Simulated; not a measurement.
# GaAs (Imm2): equation of state

Aim: energy against volume of GaAs in PBE, for its equilibrium volume and stiffness.

Everything below comes from runs of the program. Logs are shortened: lines on timing, memory, paths and dates and some standing lists are left out, and cuts for length are marked.

**1. The crystal as given**

Symmetry: Imm2, No. 44, orthorhombic system. The conventional cell has a = 4.956 Å, b = 5.263 Å, c = 2.970 Å, α = 90.00°, β = 90.00°, γ = 90.00°. As (site symmetry mm2) has 4 Ga at 2.67 to 2.69 Å and 2 As at 2.97 Å as nearest neighbours. Around Ga (site symmetry mm2) lie 4 As at 2.67 to 2.69 Å and 2 Ga at 2.97 Å.

Measurements of this composition are mostly on another form, of space group No. 216.

**2. Single point, PBE, 18.20 Å³/atom (volume scaled by 0.94)**

The input, input.yaml:

```yaml
crystal:
  lattice:
    - [-2.4274633567, 2.5779806807, 1.4545217806]
    - [2.4274633567, -2.5779806807, 1.4545217806]
    - [2.4274633567, 2.5779806807, -1.4545217806]
  atoms:
    - { symbol: As, position: [0.952416, 0.952416, 0.0] }
    - { symbol: Ga, position: [0.602063, 0.102063, 0.5] }
hamiltonian:
  xc: pbe
  pseudopotentials: { kind: paw }
kpoints:
  mp_grid: { grid: [10, 10, 10] }
scf:
  occupations: { method: fermi_dirac, width: 0.05 }
output:
  forces: true
  stress: true
  eigenvalues: true
```

Potentials or basis: built-in PAW.

The run is started by

```
dft run input.yaml --threads 2 --pin off --max-ram 5120MiB --backend cpu --events-out ev --progress --plain --runs-dir out
```

The program printed:

```text
Warning: RAYON_NUM_THREADS=2 ignored (pool sized by the plan → 2); use --threads N
Engine: dft, aarch64-unknown-linux-gnu
Pseudopotentials: kind: paw
Pseudopotential: As, paw, valence charge 15, recommended cutoff 420 eV (normal), As.paw
Pseudopotential: Ga, paw, valence charge 13, recommended cutoff 420 eV (normal), Ga.paw
Functional definition: PBE
  parameter kappa = 0.804
  parameter beta = 0.06672455060314922
  exchange = pbe_x(kappa = kappa, mu = beta*pi^2/3)
  correlation = pbe_c(beta = beta)
Crystal: 2 atoms, lattice volume = 36.409 Å³
Basis set: ecut = 420 eV, 709 PW (Γ), exchange–correlation on 54×54×54 points (8 copies of the dense FFT grid, shifted against one another)
Bands: 18, of which v1, the nominal top of the filled ones, is band 14 counted from 1 (13 counted from 0)
Symmetry: 4 space group operations
Space group: Imm2 (ITA 44), of the structure as read, at distance tolerance 3.3e-5 Å
k-points: 171 of 1000 (time reversal used)
Non-local potential: As, projectors of the file, l = 0: 2, l = 1: 2, l = 2: 3, l = 3: 1
Non-local potential: Ga, projectors of the file, l = 0: 2, l = 1: 2, l = 2: 3, l = 3: 1
PAW form: soft (Blöchl's): semilocal exchange-correlation on the pseudo side does not see the compensation charge
PAW one-centre angular grid: As, 590 points (default); XC on 64 Gauss nodes
PAW one-centre angular grid: Ga, 590 points (default); XC on 64 Gauss nodes
Initial density: superposition of atomic densities (neutral atoms: chi_scale 0, normalization atom), corrected by the library's trained network
Initial wavefunctions: pseudopotential atomic-orbital guess
Functional: x = pbe(κ = 0.804, μ = 0.2195149727645171), c = pbe(β = 0.06672455060314922)
SCF iter   1: F=—  HF=-8639.108041 eV  |F-HF|=—  |Δ(HF+E_count)|=         —  Δρ=1.89e-3  dr2=1.42e-3  ethr=1.77e-3  ⟨swp⟩=5.6  Hψ=14449  notcnv=0
preconditioner: auto → Kerker (q_TF=auto, 2.611 Å⁻¹)  [metal: Δε(μ)=0.030 eV  Ē_g=15.451 eV  σ=0.050 eV  W_gap=0.15  n_scr=16 (ndim 8)  ℏωp=26.1 eV  f_vac=0.000  D(μ)=1.16/eV (n_scr^D=4)]
SCF iter   2: F=—  HF=-8639.107495 eV  |F-HF|=—  |Δ(HF+E_count)|=   5.46e-4  Δρ=1.27e-3  dr2=6.39e-4  ethr=5.08e-6  ⟨swp⟩=2.1  Hψ=5175  notcnv=0
SCF iter   3: F=—  HF=-8639.107565 eV  |F-HF|=—  |Δ(HF+E_count)|=   6.99e-5  Δρ=8.09e-4  dr2=1.27e-4  ethr=2.28e-6  ⟨swp⟩=2.0  Hψ=4611  notcnv=0
SCF iter   4: F=—  HF=-8639.107370 eV  |F-HF|=—  |Δ(HF+E_count)|=   1.95e-4  Δρ=2.68e-4  dr2=1.32e-5  ethr=4.52e-7  ⟨swp⟩=2.1  Hψ=4445  notcnv=0
SCF iter   5: F=—  HF=-8639.107352 eV  |F-HF|=—  |Δ(HF+E_count)|=   1.80e-5  Δρ=7.38e-5  dr2=1.28e-6  ethr=4.71e-8  ⟨swp⟩=2.0  Hψ=5342  notcnv=0
SCF iter   6: F=—  HF=-8639.107353 eV  |F-HF|=—  |Δ(HF+E_count)|=   7.06e-7  Δρ=1.81e-5  dr2=1.20e-7  ethr=4.58e-9  ⟨swp⟩=2.0  Hψ=5466  notcnv=0
SCF iter   7: F=-8639.107352 eV  HF=-8639.107352 eV  |F-HF|=8.11e-9  |Δ(HF+E_count)|=   2.13e-7  Δρ=8.05e-6  dr2=1.48e-8  ethr=3.57e-10  ⟨swp⟩=6.0  Hψ=14427  notcnv=0
SCF 1 converged in 7 iterations: F = -8639.107352 eV  dr2 = 1.48e-8
SCF converged after 7 iterations
Free energy (F): -8639.107352 eV
Harris-Foulkes:  -8639.107352 eV  (|F-HF|=8.11e-9)
Internal energy: -8639.098119 eV  (E = F + TS)
E sigma→0 (E₀):  -8639.102736 eV
Entropy (-TS):   -0.009234 eV (-4.617 meV/atom)
Fermi energy:    11.592164 eV
--- Per-component energies (eV) ---
  E_band       = -228.657744
  E_kinetic    = 218.965935
  E_local      = -3244.722470  (includes V_loc(G=0)·N_el)
  E_nonlocal   = -247.062590
  E_hartree    = 1679.206515
  E_xc         = -149.127449
  E_vxc        = -138.239134  (∫ρ·V_xc dr)
  E_paw        = -3822.117189  (= ΣΔE_a)
  E_vpaw       = -176.009917  (= ΣTr[D̂ρ^β])
  E_aug_tail   = -0.000112  (compensation charges beyond the density's cutoff)
  E_ewald      = -3074.240757
  E_smearing   = -0.009234  (= −TS)
  E_closure    = -0.000000  (closes the sum)
  Σ components = -8639.107352   (vs F -8639.107352, Δ=0.00e0)
--- Forces (eV/Å), atoms counted from 1 ---
  atom   1  As     0.00000000    -0.00000000    -0.00592196
  atom   2  Ga    -0.00000000     0.00000000     0.00592019
  max |Σ_I F_I| component: 1.77e-6 eV/Å
--- Stress (GPa, compression-positive) ---
        5.221661       0.000000       0.000000
        0.000000       3.458034      -0.000000
        0.000000      -0.000000       4.559105
  P = ⅓ Tr σ = 4.4129 GPa (44.129 kbar)
--- Band table (eV; the first three rows and the last of 171) ---
  k-point 0: bands = ["-24.2630", "-24.2271", "-24.2104", "-24.1879", "-24.1848", "-3.5778", "-3.4125", "-3.3988", "-3.3550", "-3.3341", "-2.3352", "8.7654", "9.1061", "9.4902", "15.4389", "16.1990", "19.5662", "20.6495"]
  k-point 1: bands = ["-24.2630", "-24.2270", "-24.2104", "-24.1880", "-24.1846", "-3.5735", "-3.4099", "-3.4028", "-3.3550", "-3.3335", "-2.2376", "7.3166", "9.4288", "10.5061", "15.9600", "16.1039", "18.7403", "20.0358"]
  k-point 2: bands = ["-24.2630", "-24.2269", "-24.2102", "-24.1882", "-24.1839", "-3.5646", "-3.4136", "-3.4028", "-3.3556", "-3.3311", "-1.9494", "5.6612", "9.7632", "11.5943", "15.8230", "16.9521", "17.7015", "19.0828"]
  k-point 170: bands = ["-24.2630", "-24.2261", "-24.2093", "-24.1902", "-24.1799", "-3.6384", "-3.5534", "-3.3418", "-3.3375", "-3.3188", "0.7417", "5.5058", "5.5168", "5.7913", "14.5703", "17.9230", "22.9891", "23.4321"]
```

It took 4.3 s on 2 threads of Arm Neoverse V2, shared host; peak memory 0.41 GiB.

Results:

- Free energy: -8639.1074 eV
- Pressure: 4.4 GPa
- Largest force: 0.006 eV/Å
- Band gap on the k mesh: none (metal or under the smearing width)

**3. Single point, PBE, 18.59 Å³/atom (volume scaled by 0.96)**

input.yaml, as its differences from that of step 2:

```diff
@@ -2,5 +2,5 @@
   lattice:
-    - [-2.4274633567, 2.5779806807, 1.4545217806]
-    - [2.4274633567, -2.5779806807, 1.4545217806]
-    - [2.4274633567, 2.5779806807, -1.4545217806]
+    - [-2.4445587323, 2.5961360723, 1.4647652292]
+    - [2.4445587323, -2.5961360723, 1.4647652292]
+    - [2.4445587323, 2.5961360723, -1.4647652292]
   atoms:
```

Potentials or basis: built-in PAW.

The run is started by

```
dft run input.yaml --threads 2 --pin off --max-ram 5120MiB --backend cpu --events-out ev --progress --plain --runs-dir out
```

Wall time 4.4 s (2 threads of Arm Neoverse V2, shared host); peak memory 0.41 GiB.

Results (log left out):

```
Free energy            : -8639.1245 eV
Pressure               : 2.7 GPa
Largest force          : 0.010 eV/Å
Band gap on the k mesh : none (metal or under the smearing width)
```

**4. Single point, PBE, 18.98 Å³/atom (volume scaled by 0.98)**

input.yaml, as its differences from that of step 3:

```diff
@@ -2,5 +2,5 @@
   lattice:
-    - [-2.4445587323, 2.5961360723, 1.4647652292]
-    - [2.4445587323, -2.5961360723, 1.4647652292]
-    - [2.4445587323, 2.5961360723, -1.4647652292]
+    - [-2.4614182908, 2.6140410249, 1.4748673776]
+    - [2.4614182908, -2.6140410249, 1.4748673776]
+    - [2.4614182908, 2.6140410249, -1.4748673776]
   atoms:
```

Potentials or basis: built-in PAW.

The run is started by

```
dft run input.yaml --threads 2 --pin off --max-ram 5120MiB --backend cpu --events-out ev --progress --plain --runs-dir out
```

The program printed:

```text
Warning: RAYON_NUM_THREADS=2 ignored (pool sized by the plan → 2); use --threads N
[... 9 set-up lines as earlier in the session ...]
Crystal: 2 atoms, lattice volume = 37.959 Å³
Basis set: ecut = 420 eV, 729 PW (Γ), exchange–correlation on 54×54×54 points (8 copies of the dense FFT grid, shifted against one another)
Bands: 18, of which v1, the nominal top of the filled ones, is band 14 counted from 1 (13 counted from 0)
[... 35 lines left out ...]
  E_vxc        = -137.449549  (∫ρ·V_xc dr)
  E_paw        = -3822.022950  (= ΣΔE_a)
  E_vpaw       = -175.898042  (= ΣTr[D̂ρ^β])
  E_aug_tail   = -0.000101  (compensation charges beyond the density's cutoff)
  E_ewald      = -3031.832020
  E_smearing   = -0.009459  (= −TS)
  E_closure    = -0.000000  (closes the sum)
  Σ components = -8639.134035   (vs F -8639.134035, Δ=0.00e0)
--- Forces (eV/Å), atoms counted from 1 ---
  atom   1  As     0.00000000     0.00000000    -0.01316063
  atom   2  Ga     0.00000000     0.00000000     0.01316182
  max |Σ_I F_I| component: 1.19e-6 eV/Å
--- Stress (GPa, compression-positive) ---
        1.927468       0.000000       0.000000
        0.000000       0.400255       0.000000
        0.000000       0.000000       1.343424
  P = ⅓ Tr σ = 1.2237 GPa (12.237 kbar)
--- Band table (eV; the first three rows and the last of 171) ---
  k-point 0: bands = ["-24.8830", "-24.8507", "-24.8361", "-24.8113", "-24.8086", "-4.1699", "-4.0175", "-4.0067", "-3.9728", "-3.9537", "-2.6613", "7.9525", "8.5646", "8.9298", "14.8610", "15.3047", "18.6571", "19.6651"]
  k-point 1: bands = ["-24.8830", "-24.8507", "-24.8361", "-24.8114", "-24.8084", "-4.1670", "-4.0151", "-4.0102", "-3.9727", "-3.9532", "-2.5673", "6.6845", "8.8689", "9.7974", "15.2162", "15.3527", "17.8805", "19.0799"]
  k-point 2: bands = ["-24.8830", "-24.8506", "-24.8359", "-24.8115", "-24.8079", "-4.1608", "-4.0193", "-4.0088", "-3.9730", "-3.9511", "-2.2915", "5.1164", "9.1908", "10.8487", "14.9611", "16.1888", "16.9411", "18.1976"]
  k-point 170: bands = ["-24.8830", "-24.8499", "-24.8351", "-24.8131", "-24.8046", "-4.2091", "-4.1513", "-3.9612", "-3.9525", "-3.9404", "0.1750", "4.9681", "5.1270", "5.4000", "13.7978", "17.1712", "21.8564", "22.2595"]
```

It took 5.2 s on 2 threads of Arm Neoverse V2, shared host; peak memory 0.42 GiB.

Results:

```yaml
Free_energy: -8639.1340 eV
Pressure: 1.2 GPa
Largest_force: 0.013 eV/Å
Band_gap_on_the_k_mesh: none (metal or under the smearing width)
```

**5. Single point, PBE, 19.37 Å³/atom**

input.yaml, as its differences from that of step 4:

```diff
@@ -2,5 +2,5 @@
   lattice:
-    - [-2.4614182908, 2.6140410249, 1.4748673776]
-    - [2.4614182908, -2.6140410249, 1.4748673776]
-    - [2.4614182908, 2.6140410249, -1.4748673776]
+    - [-2.47805, 2.631704, 1.484833]
+    - [2.47805, -2.631704, 1.484833]
+    - [2.47805, 2.631704, -1.484833]
   atoms:
```

The run is started by

```
dft run input.yaml --threads 2 --pin off --max-ram 5120MiB --backend cpu --events-out ev --progress --plain --runs-dir out
```

Wall time 5.3 s (2 threads of Arm Neoverse V2, shared host); peak memory 0.42 GiB.

It converged, with:

* Free energy: -8639.1366 eV
* Pressure: -0.1 GPa
* Largest force: 0.016 eV/Å
* Band gap on the k mesh: none (metal or under the smearing width)

**6. Single point, PBE, 19.75 Å³/atom (volume scaled by 1.02)**

input.yaml, as its differences from that of step 5:

```diff
@@ -2,5 +2,5 @@
   lattice:
-    - [-2.47805, 2.631704, 1.484833]
-    - [2.47805, -2.631704, 1.484833]
-    - [2.47805, 2.631704, -1.484833]
+    - [-2.4944614054, 2.6491330112, 1.4946666177]
+    - [2.4944614054, -2.6491330112, 1.4946666177]
+    - [2.4944614054, 2.6491330112, -1.4946666177]
   atoms:
```

Potentials or basis: built-in PAW.

The run is started by

```
dft run input.yaml --threads 2 --pin off --max-ram 5120MiB --backend cpu --events-out ev --progress --plain --runs-dir out
```

Wall time 5 s (2 threads of Arm Neoverse V2, shared host); peak memory 0.42 GiB.

It converged, with:

```yaml
Free_energy: -8639.1330 eV
Pressure: -1.4 GPa
Largest_force: 0.018 eV/Å
Band_gap_on_the_k_mesh: none (metal or under the smearing width)
```

**7. Single point, PBE, 20.14 Å³/atom (volume scaled by 1.04)**

input.yaml, as its differences from that of step 6:

```diff
@@ -2,5 +2,5 @@
   lattice:
-    - [-2.4944614054, 2.6491330112, 1.4946666177]
-    - [2.4944614054, -2.6491330112, 1.4946666177]
-    - [2.4944614054, 2.6491330112, -1.4946666177]
+    - [-2.5106596606, 2.6663356557, 1.5043725171]
+    - [2.5106596606, -2.6663356557, 1.5043725171]
+    - [2.5106596606, 2.6663356557, -1.5043725171]
   atoms:
```

The run is started by

```
dft run input.yaml --threads 2 --pin off --max-ram 5120MiB --backend cpu --events-out ev --progress --plain --runs-dir out
```

Run time: 5 s. Hardware: 2 threads of Arm Neoverse V2, shared host; peak memory 0.42 GiB.

It converged, with:

```
Free energy            : -8639.1238 eV
Pressure               : -2.4 GPa
Largest force          : 0.020 eV/Å
Band gap on the k mesh : none (metal or under the smearing width)
```

**8. Single point, PBE, 20.53 Å³/atom (volume scaled by 1.06)**

input.yaml, as its differences from that of step 7:

```diff
@@ -2,5 +2,5 @@
   lattice:
-    - [-2.5106596606, 2.6663356557, 1.5043725171]
-    - [2.5106596606, -2.6663356557, 1.5043725171]
-    - [2.5106596606, 2.6663356557, -1.5043725171]
+    - [-2.5266515546, 2.6833191432, 1.513954766]
+    - [2.5266515546, -2.6833191432, 1.513954766]
+    - [2.5266515546, 2.6833191432, -1.513954766]
   atoms:
```

The run is started by

```
dft run input.yaml --threads 2 --pin off --max-ram 5120MiB --backend cpu --events-out ev --progress --plain --runs-dir out
```

Run time: 4.9 s. Hardware: 2 threads of Arm Neoverse V2, shared host; peak memory 0.42 GiB.

The run converged. Its results:

| Quantity | Value |
| --- | --- |
| Free energy | -8639.1096 eV |
| Pressure | -3.4 GPa |
| Largest force | 0.022 eV/Å |
| Band gap on the k mesh | none (metal or under the smearing width) |

**9. Equation of state, PBE**

Potentials or basis: built-in PAW.

This step only gathers the single runs of the series.

Results:

```
Equilibrium volume                        : 19.33 Å³/atom
Bulk modulus at fixed shape and positions : 65 GPa
Pressure derivative of the bulk modulus   : 4.4
```

Energy against volume, from the lowest point:
| volume (Å³/atom) | energy (meV/atom) |
| --- | --- |
| 18.205 | 14.63 |
| 18.592 | 6.03 |
| 18.979 | 1.29 |
| 19.367 | 0.00 |
| 19.754 | 1.82 |
| 20.141 | 6.43 |
| 20.529 | 13.51 |

Caveat: the cell was scaled at fixed shape and fractional positions, which overstates the stiffness of a crystal with free parameters, most of all of layers and chains.
